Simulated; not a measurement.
# CdS (Greenockite): a single-point run

Wanted: field gradients for CdS (Greenockite).

Program: an electronic-structure code. Level of theory: DFT, PBE, plane-wave PAW, default files, scalar-relativistic, frozen cores. These are calculated values, not measurements.

**1. Starting point**

It takes space group P6_3mc (No. 186, hexagonal). Conventional cell: a = 4.150 Å, b = 4.150 Å, c = 6.737 Å, α = 90.00°, β = 90.00°, γ = 120.00°. Around Cd (site symmetry 3m) lie 4 S at 2.53 to 2.54 Å. Around S (site symmetry 3m) lie 4 Cd at 2.53 to 2.54 Å.

Coordinates:

```cif
data_structure
_symmetry_space_group_name_H-M 'P6_3mc'
_symmetry_Int_Tables_number 186
_cell_length_a 4.1500
_cell_length_b 4.1500
_cell_length_c 6.7370
_cell_angle_alpha 90.000
_cell_angle_beta 90.000
_cell_angle_gamma 120.000
_cell_volume 100.48
loop_
_atom_site_label
_atom_site_type_symbol
_atom_site_symmetry_multiplicity
_atom_site_Wyckoff_symbol
_atom_site_fract_x
_atom_site_fract_y
_atom_site_fract_z
_atom_site_occupancy
Cd1 Cd 2 b 0.33333 0.66667 0.00000 1
S1 S 2 b 0.33333 0.66667 0.37500 1
```

**2. The calculation**

input.yaml reads:

```yaml
crystal:
  lattice:
    - [4.15, 0.0, 0.0]
    - [-2.075, 3.5940054257, 0.0]
    - [0.0, 0.0, 6.737]
  atoms:
    - { symbol: Cd, position: [0.3333333333, 0.6666666667, 0.0] }
    - { symbol: Cd, position: [0.6666666667, 0.3333333333, 0.5] }
    - { symbol: S, position: [0.3333333333, 0.6666666667, 0.375] }
    - { symbol: S, position: [0.6666666667, 0.3333333333, 0.875] }
kpoints:
  mp_grid: { grid: [12, 11, 8] }
scf:
  occupations: { method: fermi_dirac, width: 0.02 }
  max_iter: 50
hamiltonian:
  xc: pbe
  pseudopotentials: { kind: paw, frozen_core: stored }
output:
  forces: true
  stress: true
  populations: true
  efg: { quadrupole_moments_barn: { S: -0.0694 } }
```

Launch:

```bash
$ dft run input.yaml --threads 1 --pin off --max-ram 3072MiB --backend cpu --events-out ev --progress --plain --runs-dir out
```

**Question.** How will this run end, and is anything wrong with its input?

The program finished normally, with warnings (gradients without spin orbit, symmetry narrowed by mesh). Its log warns: «crystal.symmetry: narrowed to the stabiliser of the k-point mesh — unitary ops 12 → 2; excluded 10 operations that carry a point of the 12×11×8 mesh (shift [0, 0 ...»

The suspect setting: kpoints.mp_grid.grid is [12, 11, 8]. What could go wrong: uneven k-mesh. The run converged, but that does not make its result sound.

Run again and compare: set kpoints.mp_grid.grid to [12, 12, 7].

Timing: of two timed runs behind this (inputs of 4 atoms), the shorter took 62 s of wall time and the longer 3.1 min, on one thread of Intel Xeon at 2.5 GHz (Skylake/Cascade Lake). The hosts were shared, and the program was a development build.
